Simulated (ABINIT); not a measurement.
Runs of ABINIT 10.8.3 (patched build) on YSb. Symmetry: Fm-3m, No. 225, cubic system. Conventional cell: a = 6.190 Å, b = 6.190 Å, c = 6.190 Å, α = 90.00°, β = 90.00°, γ = 90.00°. Sb (site symmetry m-3m) is surrounded by 6 Y at 3.10 Å. Y (site symmetry m-3m) has 6 Sb at 3.10 Å as nearest neighbours. 

| task | level | potentials or basis | spin | k mesh | cutoff (eV) | fine-grid cutoff | mesh quality | gap on the mesh (eV) | pressure (GPa) | V0 of scaled cells (Å³/atom) | B0 (GPa) |
| --- | --- | --- | --- | --- | --- | --- | --- | --- | --- | --- | --- |
| equation of state | BP86+D2 | JTH PAW PBE v2.0 | off | 8 × 8 × 8 | 408 | 816.342 eV | not flagged | - | - | 28.38 | 59 |
| equation of state | rPW86PBE | JTH PAW PBE v2.0 | off | 8 × 8 × 8 | 408 | 816.342 eV | not flagged | - | - | (c) | 56 |
| band structure | BLYP | JTH PAW PBE v2.0 | SOC, no magnetisation | 8 × 8 × 8 | 408 | 816.342 eV | not flagged | none | - | - | - |
| band structure | LDA | JTH PAW LDA v2.0 | off | 8 × 8 × 8 | 408 | 816.342 eV | not flagged | none | - | - | - |
| band structure | LDA | PseudoDojo NC SR LDA v0.4.1 standard | off | 8 × 8 × 8 | 1143 | - | not flagged | none | (b) | - | - |
| band structure | PW91 | JTH PAW PBE v2.0 | SOC, no magnetisation | 8 × 8 × 8 | 408 | 816.342 eV | not flagged | none | - | - | - |
| single point | LDA | JTH PAW LDA v2.0 | off | 6 × 6 × 6 | 408 | 816.342 eV | not flagged | none | - | - | - |
| single point | PBE | JTH PAW PBE v2.0 | off | 3 × 3 × 3 | 408 | 816.342 eV | coarse | none | - | - | - |
| equation of state | RPBE | JTH PAW PBE v2.0 | off | 8 × 8 × 8 | 435 | 870.764 eV | not flagged | - | - | 30.70 | 56 |
| equation of state | revPBE+D3(BJ) | JTH PAW PBE v2.0 | off | 8 × 8 × 8 | 435 | 870.764 eV | not flagged | - | - | 28.36 | (a) |
| band structure | PBE | PseudoDojo NC SR PBE v0.5 standard | off | 8 × 8 × 8 | 1088 | - | not flagged | none | 0.4 | - | - |
| single point | r2SCAN | JTH PAW PBE v2.0 | off | 10 × 10 × 10 | 490 | 979.61 eV | not flagged | none | 1.7 | - | - |

Alike in all rows: cell as given; smearing fermi-dirac 0.05 eV.

Fill in the values left out.

(a) 66; (b) -3.9; (c) 31.25.

Caveats: some runs use coarse meshes; the PAW data sets were made with another functional, which shifts forces and pressure a little (some runs); pressures at fixed basis lie under the slope of the energies (some runs); spin-orbit coupling is left out, which moves the levels of the heavy elements (some runs).

A k mesh can miss the band edges, and rows without SOC leave out spin-orbit coupling on Sb, Y.

A gap of «none» marks a metal or a gap under the smearing width.

Run times: 12 timed runs behind this (inputs of 2 atoms) needed 4.9 s to 8.1 min of wall time each (median 2.1 min), on one thread of Arm Neoverse V1 or Arm Neoverse V2. Among them: PBE single point, 4.9 s; r2SCAN single point, 1.7 min; rPW86PBE equation of state, 2.1 min; revPBE+D3(BJ) equation of state, 2.1 min; PW91 band structure with spin-orbit coupling, 4.8 min; PBE band structure, 5.7 min. Launch command: `abinit run.abi > log 2>&1`. This isn't a like-for-like benchmark. The hosts were shared, so the times are rough.
